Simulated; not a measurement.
# BaP2Ru2: a trial structure relaxed, part 2 of 2

Where does BaP2Ru2 go from the start given, structure listed in a database for this formula (I4/mmm, No. 139)?

DFT PBE, scalar-relativistic, plane waves, PAW. The steps go on from the part before.

## 4. Results

This closing draws on all 2 parts. Changes of volume or cell count from the first structure of part 1.

Formation energies count from the elements, computed with the same settings in runs not shown here.

```
                          quantity                                                                       value
               cell (conventional)  a = 4.057 Å, b = 4.057 Å, c = 12.197 Å, α = 90.00°, β = 90.00°, γ = 90.00°
                       space group                                                            I4/mmm (No. 139)
                            volume                                                               20.08 Å³/atom
                   gap on the mesh                                                                none (metal)
formation energy from the elements                                                              -0.962 eV/atom
```

What this shows: The space group stayed I4/mmm, and from the first guess the volume went from 20.06 to 20.08 Å³/atom. With -0.96 eV/atom it lies under the elements, which doesn't yet make it stable against other compounds of them.

Wall time of the runs with 5 atoms in the input: PBE single point, 8.3 s; PBE cell relaxation, 4.3 min. They ran on one thread of Intel Xeon at 2.7 GHz. Launch command: `dft run input.yaml --threads 1 --pin off --max-ram 2560MiB --backend cpu --events-out ev --progress --plain --runs-dir out`. The times give a sense of scale, and aren't a controlled comparison. The hosts were shared with other jobs. The program was a development build.
